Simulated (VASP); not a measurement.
# TaN (P6_3/mmc) in VASP: single point with LDA+U

Aim: the single point of TaN with LDA+U.

Everything below comes from runs of VASP 6.6.1. Logs are shortened: lines on timing, memory, paths and dates and some standing lists are left out, and cuts for length are marked.

### Step 1. Starting point

Symmetry: P6_3/mmc, No. 194, hexagonal system. Conventional cell: a = 3.048 Å, b = 3.048 Å, c = 4.918 Å, α = 90.00°, β = 90.00°, γ = 120.00°. Around Ta (site symmetry -3m) lie 6 N at 2.15 Å and 2 Ta at 2.46 Å. N (site symmetry -6m2) is surrounded by 6 Ta at 2.15 Å.

### Step 2. Single point, LDA+U

File INCAR:

```
ALGO = Fast
EDIFF = 1E-6
ENCUT = 520
ISIF = 2
ISMEAR = 0
LASPH = T
LCHARG = F
LDAU = T
LDAUJ = 0 0
LDAUL = 2 -1
LDAUPRINT = 1
LDAUTYPE = 2
LDAUU = 1 0
LMAXMIX = 4
LREAL = F
LWAVE = F
NBANDS = 24
NELM = 150
PREC = Accurate
SIGMA = 0.05
```

File KPOINTS:

```
k-points
0
Gamma
  7 7 4
```

File POSCAR:

```
TaN
1.0
    3.0480018400      0.0000000000      0.0000000000
   -1.5240009200      2.6396470300      0.0000000000
    0.0000000000      0.0000000000      4.9179997800
Ta N
2 2
Direct
    0.0000000000      0.0000000000      0.0000000000
    0.0000000000      0.0000000000      0.5000000000
    0.3333333333      0.6666666667      0.2500000000
    0.6666666667      0.3333333333      0.7500000000
```

Potentials or basis: VASP PAW LDA potentials, release 64 (Ta_pv, N).

The run is started by

```
$ cat potpaw_LDA.64/Ta_pv/POTCAR potpaw_LDA.64/N/POTCAR > POTCAR
$ mpirun -np 1 vasp_std > vasp.out
```

OUTCAR:

```text
EDIFF = 1E-6
   ENCUT = 520
   ISIF = 2
   ISMEAR = 0
   LASPH = T
   LREAL = F
   NELM = 150
   PREC = Accurate

 ion  position               nearest neighbor table
   1  0.000  0.000  0.000-   3 2.15   4 2.15   4 2.15   3 2.15   4 2.15   3 2.15   2 2.46   2 2.46

   2  0.000  0.000  0.500-   3 2.15   4 2.15   4 2.15   3 2.15   4 2.15   3 2.15   1 2.46   1 2.46

   3  0.333  0.667  0.250-   1 2.15   2 2.15   1 2.15   2 2.15   1 2.15   2 2.15
   4  0.667  0.333  0.750-   1 2.15   2 2.15   1 2.15   2 2.15   1 2.15   2 2.15

  LATTYP: Found a hexagonal cell.
 ALAT       =     3.0480018400
 C/A-ratio  =     1.6135160142

  Lattice vectors:

 A1 = (   3.0480018400,   0.0000000000,   0.0000000000)
 A2 = (  -1.5240009200,   2.6396470300,   0.0000000000)
 A3 = (   0.0000000000,   0.0000000000,   4.9179997800)

Analysis of symmetry for initial positions (statically):
=====================================================================
 Subroutine PRICEL returns:
 Original cell was already a primitive cell.

 Routine SETGRP: Setting up the symmetry group for a
 hexagonal supercell.

 Subroutine GETGRP returns: Found 24 space group operations
 (whereof 12 operations were pure point group operations)
 out of a pool of 24 trial point group operations.

The static configuration has the point symmetry D_3d.
 The point group associated with its full space group is D_6h.

Analysis of symmetry for dynamics (positions and initial velocities):
=====================================================================
 Subroutine PRICEL returns:
 Original cell was already a primitive cell.

 Routine SETGRP: Setting up the symmetry group for a
 hexagonal supercell.

 Subroutine GETGRP returns: Found 24 space group operations
 (whereof 12 operations were pure point group operations)
 out of a pool of 24 trial point group operations.

The dynamic configuration has the point symmetry D_3d.
 The point group associated with its full space group is D_6h.

 Subroutine INISYM returns: Found 24 space group operations
[... 185 lines left out ...]
  0.0000 -0.0000  0.3767 -0.0000  0.0000
 -0.0101  0.0000 -0.0000  0.2682  0.0000
 -0.0000 -0.0101  0.0000  0.0000  0.2363

spin component  2

  0.2363  0.0000  0.0000 -0.0101 -0.0000
  0.0000  0.2682 -0.0000  0.0000 -0.0101
  0.0000 -0.0000  0.3767 -0.0000  0.0000
 -0.0101  0.0000 -0.0000  0.2682  0.0000
 -0.0000 -0.0101  0.0000  0.0000  0.2363

 occupancies and eigenvectors

  o =  0.2334  v =  0.9603  0.0000 -0.0000  0.2790  0.0000  0.0000  0.0000  0.0000  0.0000  0.0000      0.0000  0.0000  0.0000  0.0000  0.0000  0.0000  0.0000  0.0000  0.0000  0.0000
  o =  0.2334  v =  0.0000  0.0000  0.0000  0.0000  0.0000  0.9603  0.0000 -0.0000  0.2790  0.0000      0.0000  0.0000  0.0000  0.0000  0.0000  0.0000  0.0000  0.0000  0.0000  0.0000
  o =  0.2334  v = -0.0000  0.2790 -0.0000 -0.0000  0.9603  0.0000  0.0000  0.0000  0.0000  0.0000      0.0000  0.0000  0.0000  0.0000  0.0000  0.0000  0.0000  0.0000  0.0000  0.0000
  o =  0.2334  v =  0.0000  0.0000  0.0000  0.0000  0.0000 -0.0000  0.2790 -0.0000 -0.0000  0.9603      0.0000  0.0000  0.0000  0.0000  0.0000  0.0000  0.0000  0.0000  0.0000  0.0000
  o =  0.2712  v = -0.2790 -0.0000 -0.0000  0.9603  0.0000  0.0000  0.0000  0.0000  0.0000  0.0000      0.0000  0.0000  0.0000  0.0000  0.0000  0.0000  0.0000  0.0000  0.0000  0.0000
  o =  0.2712  v =  0.0000  0.0000  0.0000  0.0000  0.0000 -0.2790 -0.0000 -0.0000  0.9603  0.0000      0.0000  0.0000  0.0000  0.0000  0.0000  0.0000  0.0000  0.0000  0.0000  0.0000
  o =  0.2712  v = -0.0000  0.9603  0.0000  0.0000 -0.2790  0.0000  0.0000  0.0000  0.0000  0.0000      0.0000  0.0000  0.0000  0.0000  0.0000  0.0000  0.0000  0.0000  0.0000  0.0000
  o =  0.2712  v =  0.0000  0.0000  0.0000  0.0000  0.0000 -0.0000  0.9603  0.0000  0.0000 -0.2790      0.0000  0.0000  0.0000  0.0000  0.0000  0.0000  0.0000  0.0000  0.0000  0.0000
  o =  0.3767  v =  0.0000  0.0000  0.0000  0.0000  0.0000  0.0000 -0.0000  1.0000  0.0000  0.0000      0.0000  0.0000  0.0000  0.0000  0.0000  0.0000  0.0000  0.0000  0.0000  0.0000
  o =  0.3767  v =  0.0000 -0.0000  1.0000  0.0000  0.0000  0.0000  0.0000  0.0000  0.0000  0.0000      0.0000  0.0000  0.0000  0.0000  0.0000  0.0000  0.0000  0.0000  0.0000  0.0000

 number of electron      32.0000002 magnetization

 Free energy of the ion-electron system (eV)
  ---------------------------------------------------
  ext. energy  EPLUGINS =         0.00000000
  ---------------------------------------------------
  free energy    TOTEN  =       -44.35519114 eV

  energy without entropy =      -44.35196357  energy(sigma->0) =      -44.35357735

 E-fermi :   9.8903     XC(G=0): -13.9761

 val. band max:        9.8809237358   @ k =   0.0000   0.0000   0.5000
 cond. band min:       9.9022603057   @ k =   0.4286   0.1429   0.2500
 fundamental gap:      0.0213365700
 Fermi energy:         9.8902922255

 k-point     1 :       0.0000    0.0000    0.0000
  band No.  band energies     occupation
      1     -27.3138      2.00000
      2     -25.4411      2.00000
      3     -25.4411      2.00000
      4     -25.0591      2.00000
      5     -25.0591      2.00000
      6     -24.2413      2.00000
[... 637 lines left out ...]
     23      18.1107      0.00000
     24      18.1107      0.00000

------------------------ aborting loop because EDIFF is reached ----------------------------------------

  FORCE on cell =-STRESS in cart. coord.  units (eV):
  Direction    XX          YY          ZZ          XY          YZ          ZX
  --------------------------------------------------------------------------------------
  -------------------------------------------------------------------------------------
  Total        4.5800251      4.5800251     25.6398957      0.0000000     -0.0000000      0.0000000
  in kB      185.4508618    185.4508626   1038.1909734      0.0000000     -0.0000000      0.0000000
  external PRESSURE =     469.6975660 kB  Pullay stress =       0.0000000 kB

 VOLUME and BASIS-vectors are now :
 -----------------------------------------------------------------------------
  energy-cutoff  :      520.00
  volume of cell :       39.57
      direct lattice vectors                 reciprocal lattice vectors
     3.048001840  0.000000000  0.000000000     0.328083791  0.189419265  0.000000000
    -1.524000920  2.639647030  0.000000000     0.000000000  0.378838530  0.000000000
     0.000000000  0.000000000  4.917999780     0.000000000  0.000000000  0.203334698

 POSITION                                       TOTAL-FORCE (eV/Angst)
 -----------------------------------------------------------------------------------
      0.00000      0.00000      0.00000        -0.000000      0.000000      0.000000
      0.00000      0.00000      2.45900        -0.000000      0.000000      0.000000
     -0.00000      1.75976      1.22950         0.000000     -0.000000      0.000000
      1.52400      0.87988      3.68850        -0.000000     -0.000000      0.000000
 -----------------------------------------------------------------------------------
    total drift:                               -0.000000      0.000000      0.000000

  FREE ENERGIE OF THE ION-ELECTRON SYSTEM (eV)
  ---------------------------------------------------
  free  energy   TOTEN  =       -44.3551911420 eV

  energy  without entropy=      -44.3519635674  energy(sigma->0) =      -44.35357735
```

stdout:

```text
POSCAR found type information on POSCAR TaN
 POSCAR found :  2 types and       4 ions
 scaLAPACK will be used
 LDA part: xc-table for (Slater(with rela. corr.)+CA(PZ))
 , standard interpolation
 POSCAR, INCAR and KPOINTS ok, starting setup
 FFT: planning ... GRIDC
 FFT: planning ... GRID_SOFT
 FFT: planning ... GRID
 WAVECAR not read
 entering main loop
```

Run time: 11 s. Hardware: 1 thread of Intel Xeon 6975P-C (Granite Rapids), shared host; peak memory 0.15 GiB.

What came out:

```yaml
Free_energy: -44.3552 eV
Pressure: 47.0 GPa
Band_gap_on_the_k_mesh: none (metal or under the smearing width)
```

Levels at points of the mesh, in eV from the Fermi level:
```tsv
k point	band 12	band 13	band 14	band 15	band 16	band 17	band 18	band 19	band 20	band 21
(0.00, 0.00, 0.00)	-5.33	-3.65	-3.65	-3.63	-1.86	-1.86	-0.61	-0.61	2.91	4.34
(0.00, 0.00, 0.50)	-6.38	-6.38	-6.38	-0.01	-0.01	0.02	0.02	0.02	0.02	4.63
```

Eigenvalues of the final occupation matrices:
```tsv
site	spin	trace	eigenvalues
site 1 d	1	1.39	0.23 0.23 0.27 0.27 0.38
site 1 d	2	1.39	0.23 0.23 0.27 0.27 0.38
site 2 d	1	1.39	0.23 0.23 0.27 0.27 0.38
site 2 d	2	1.39	0.23 0.23 0.27 0.27 0.38
```

Caveat: the pressure on the cell as given is tens of GPa; U without spin polarisation on a metal has little footing.
